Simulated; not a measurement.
Input and command of a plane-wave DFT calculation:

```yaml
crystal:
  lattice:
    - [0.0, 3.839639535, 3.839639535]
    - [3.839639535, 0.0, 3.839639535]
    - [3.839639535, 3.839639535, 0.0]
  atoms:
    - { symbol: Ca, position: [0.75, 0.75, 0.75] }
    - { symbol: Ca, position: [0.5, 0.5, 0.5] }
    - { symbol: Pd, position: [0.125, 0.625, 0.125] }
    - { symbol: Pd, position: [0.125, 0.125, 0.625] }
    - { symbol: Pd, position: [0.625, 0.125, 0.125] }
    - { symbol: Pd, position: [0.125, 0.125, 0.125] }
basis:
  ecutwfc: 420
kpoints:
  mp_grid: { grid: [8, 8, 8] }
hamiltonian:
  xc: pbe
scf:
  occupations: { method: gaussian, width: 0.1 }
output:
  forces: true
  stress: true
  eigenvalues: true
relax:
  adjacent_minimum: "off"
  f_tol: 0.01
  max_steps: 80
  cell: { stress_tol: 0.05 }
```

```bash
dft run input.yaml --threads 1 --pin off --max-ram 2560MiB --backend cpu --events-out ev --progress --plain --runs-dir out
```

Processor: Arm Neoverse V1, 1 thread, on a host shared with other jobs.

How long does it run, and how much memory does it take?

About 50 s on 1 thread of Arm Neoverse V1, with other jobs on the host, peak memory 0.45 GiB. It solves 56 bands at 29 k points (the mesh reduced by the symmetry that the task leaves, which can be less than the crystal's) with about 2229 plane waves (on the last cell), in 33 SCF iterations over 5 ionic steps.
